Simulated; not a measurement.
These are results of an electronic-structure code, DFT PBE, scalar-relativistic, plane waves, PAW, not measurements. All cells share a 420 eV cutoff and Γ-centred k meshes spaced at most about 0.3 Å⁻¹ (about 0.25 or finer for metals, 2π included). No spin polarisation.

Each guess is relaxed in cell and atoms at zero pressure, on a coarse mesh first where it starts far from rest and then on a converged one. The steps can't lower the symmetry of the start, but it can rise. Energies are static (0 K, no zero-point motion).

Two unrelaxed guesses for SrIr2:

A.

Space group P-3m1 (No. 164). a = 3.556 Å, b = 3.556 Å, c = 7.747 Å, α = 90.00°, β = 90.00°, γ = 120.00°
| atom | site | symmetry | x | y | z |
| --- | --- | --- | --- | --- | --- |
| Sr | 1a | -3m. | 0.0000 | 0.0000 | 0.0000 |
| Ir | 2d | 3m. | 0.6667 | 0.3333 | 0.6285 |

B.

Space group P-3m1 (No. 164). a = 3.358 Å, b = 3.358 Å, c = 5.495 Å, α = 90.00°, β = 90.00°, γ = 120.00°
```
atom  site  symmetry       x       y       z
  Sr    1a      -3m. 0.0000  0.0000  0.0000
  Ir    2d       3m. 0.6667  0.3333  0.7528
```

Question: Do they relax into the same structure? If not, which is lower?

Answer: Yes. Both fall into one structure. A: P-3m1 at 28.3 Å³/atom → P6/mmm (AlB2 type) at 24.2 Å³/atom; B: P-3m1 at 17.9 Å³/atom → P6/mmm (AlB2 type) at 24.2 Å³/atom. Conventional cell: a = 4.231 Å, c = 4.684 Å. Sr is surrounded by 12 Ir at 3.38 Å and 6 Sr at 4.23 Å; Ir is surrounded by 3 Ir at 2.44 Å and 6 Sr at 3.38 Å.

```cif
data_structure
_symmetry_space_group_name_H-M 'P6/mmm'
_symmetry_Int_Tables_number 191
_cell_length_a 4.2308
_cell_length_b 4.2308
_cell_length_c 4.6844
_cell_angle_alpha 90.000
_cell_angle_beta 90.000
_cell_angle_gamma 120.000
_cell_volume 72.62
loop_
_atom_site_label
_atom_site_type_symbol
_atom_site_symmetry_multiplicity
_atom_site_Wyckoff_symbol
_atom_site_fract_x
_atom_site_fract_y
_atom_site_fract_z
_atom_site_occupancy
Sr1 Sr 1 a 0.00000 0.00000 0.00000 1
Ir1 Ir 2 d 0.66667 0.33333 0.50000 1
```

Ends held by symmetry can be saddle points. This end isn't the lowest form computed: that has the cubic Laves (C15) type, space group Fd-3m (No. 227), is reached from a cell as deposited in COD and lies 123 meV/atom below it. Spin–orbit coupling, which can matter for Ir, is left out. Some structure types and database cells were kept out of the candidates from the start, so a known form may be missing.
